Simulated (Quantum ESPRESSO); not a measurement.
Crystal: MnPt.

```
CELL_PARAMETERS angstrom
2.83000 0.00000 0.00000
0.00000 2.83000 0.00000
0.00000 0.00000 3.66000
ATOMIC_POSITIONS crystal
Pt 0.50000 0.50000 0.50000
Mn 0.00000 0.00000 0.00000
```

* Program: Quantum ESPRESSO 7.5
* Task: single point
* Functional: PBEsol
* Potentials or basis: GBRV 1.5 PBEsol
* Cutoff: 612 eV
* Density cutoff: 4898 eV
* k mesh: 9 × 9 × 7
* Occupations: fermi-dirac, width 0.05 eV
* Spin: collinear spin, ferromagnetic start
* Starting moments: [0.0, 4.0] μB

On this cell: pressure -4.3 GPa; largest force under 0.003 eV/Å; net moment 4.17 μB per cell; site moments Pt +0.36; Mn +3.73 μB; band gap on the k mesh none (metal or under the smearing width).

The same run follows on a disturbed copy (atoms moved at random, drawn with an rms of 0.05 Å):

```
Pt Mn
1.0
     2.83000    0.00000    0.00000
     0.00000    2.83000    0.00000
     0.00000    0.00000    3.66000
Pt Mn
1 1
Direct
  0.51022 0.50719 0.50277
  0.00312 0.00425 0.99093
```

Task: What changes?

Result: The energy (extrapolated to zero smearing) moves by +3.8 meV/atom; pressure -4.1 GPa; largest force 0.319 eV/Å; net moment 4.17 μB per cell; site moments Pt +0.36; Mn +3.71 μB; band gap on the k mesh none (metal or under the smearing width).

Forces on the atoms (eV/Å):
```
Pt  -0.081 -0.034 -0.307
Mn   0.081  0.034  0.307
```

Stress tensor (GPa, compression positive):
```
-2.68  0.01  0.10
 0.01 -2.68  0.04
 0.10  0.04 -7.03
```

Run times: of two timed runs behind this (PBEsol single point; inputs of 2 atoms), the shorter needed 36 s of wall time and the longer 1.9 min, on 2 MPI ranks of Intel Xeon Platinum 8488C (Sapphire Rapids). Launch command of the longer: `OMP_NUM_THREADS=1 mpirun -n 2 pw.x -nk 2 -in pw.in > pw.out`. The hosts were shared, so the times are rough.
